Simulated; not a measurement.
# Calculated 17O NMR of the central transition for WO₃

Cell: a refined structure from the COD, ions relaxed with PBE at fixed cell.

```cif
data_WO3
_symmetry_space_group_name_H-M 'P6/mmm'
_symmetry_Int_Tables_number 191
_cell_length_a 7.2980
_cell_length_b 7.2980
_cell_length_c 3.8990
_cell_angle_alpha 90.000
_cell_angle_beta 90.000
_cell_angle_gamma 120.000
loop_
_atom_site_label
_atom_site_type_symbol
_atom_site_symmetry_multiplicity
_atom_site_Wyckoff_symbol
_atom_site_fract_x
_atom_site_fract_y
_atom_site_fract_z
W W 3 f 0.5000 0.0000 0.0000
O4 O 3 g 0.5000 0.0000 0.5000
O7 O 6 l 0.2116 0.4231 0.0000
```

One atom of each set is listed.

Computed with an electronic-structure code: DFT, PBE, plane waves and PAW, scalar-relativistic, 420 eV cutoff, Γ-centred 4×4×6 k-points, Fermi–Dirac smearing 0.02 eV.

17O has I = 5/2 and Q = -25.58 mb (Pyykkö 2018); at 21.1 T its Larmor frequency is ν₀ = 121.8 MHz. Only the quadrupole interaction is simulated: positions count from each site's isotropic chemical shift, and J coupling is left out, as are shift anisotropy and dipolar coupling, which fast spinning averages.

Simulated pattern of one O site (fast magic-angle spinning, Gaussian broadening 0.04 kHz):

```
offset (kHz)  height
     -0.9634       0
     -0.9349       2
     -0.9064       5
     -0.8779       6
     -0.8494       6
     -0.8209       6
     -0.7923       6
     -0.7638       6
     -0.7353       6
     -0.7068       7
     -0.6783       7
     -0.6497       7
     -0.6212      10
     -0.5927      45
     -0.5642      86
     -0.5357      66
     -0.5072      51
     -0.4786      46
     -0.4501      43
     -0.4216      41
     -0.3931      41
     -0.3646      41
     -0.3361      41
     -0.3075      43
     -0.2790      45
     -0.2505      48
     -0.2220      54
     -0.1935      66
     -0.1649      94
     -0.1364     100
     -0.1079      26
     -0.0794       1
```

Question: Which |C_Q| and η does the pattern imply?

Answer: The pattern spans 0.798 kHz before broadening and its centre of gravity is at -0.370 kHz, which fixes P_Q; the places of the horns and steps fix η. That gives P_Q = 2.74 MHz, |C_Q| = 2.74 MHz and η = 0.02, the values that the calculation gives site O4 (2 W at 1.95 Å, angle 180°). The other sites have |C_Q| = 1.23 MHz. The sign of C_Q can't be read from the pattern.

At O4 V_zz points along the line of its two bonds (within 1°).

At this cell the PBE pressure is 3.0 GPa (principal stresses up to 9 GPa in size), so it isn't the equilibrium cell of PBE. Without spin–orbit coupling the gradients at and beside W can be off by some per cent, at some sites by more.

A run of the calculation behind this (12 atoms in its input) needed 18 s of wall time on one thread of Arm Neoverse V2. The command was `dft run input.yaml --threads 1 --pin off --max-ram 2560MiB --backend cpu --events-out ev --progress --plain --runs-dir out`. The host was shared, so the time is rough. The program was a development build.
